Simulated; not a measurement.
**AlRh: the effect of strain**

The system is AlRh.

```
CELL_PARAMETERS angstrom
3.00710 0.00000 0.00000
0.00000 2.97732 0.00000
0.00000 0.00000 2.97732
ATOMIC_POSITIONS crystal
Rh 0.50000 0.50000 0.50000
Al 0.00000 0.00000 0.00000
```

The cell comes from a database or a generator and needn't be the stable form of this composition.

The cell isn't the ideal one: strained by +1 %.

Alike in all runs:

| Property | Result |
| --- | --- |
| Program | unnamed code |
| Task | relaxation of the atoms |
| Functional | PBE |
| Potentials or basis | built-in PAW |
| Cutoff | 420 eV (not typed: the program's choice for these potentials) |
| k mesh | 9 × 9 × 9 |
| Occupations | fermi-dirac, width 0.05 eV |
| Spin | no spin polarisation |

Each run relaxes the cell or the atoms first.

```tsv
strain	pressure (GPa)
0.01	?
0.02	0.8
0.04	-2.7
```

Task: What does the run with strain 0.01 give?

Result: Pressure 2.7 GPa.

Caveats: the relaxation stopped at its first step, so nothing moved; the thresholds are loose for stress.

Time and hardware: 3 timed runs behind this (PBE relaxation; inputs of 2 atoms) took 0.94 to 0.97 s of wall time each, on 2 threads of Arm Neoverse V2. The hosts were shared with other jobs. The program was a development build.
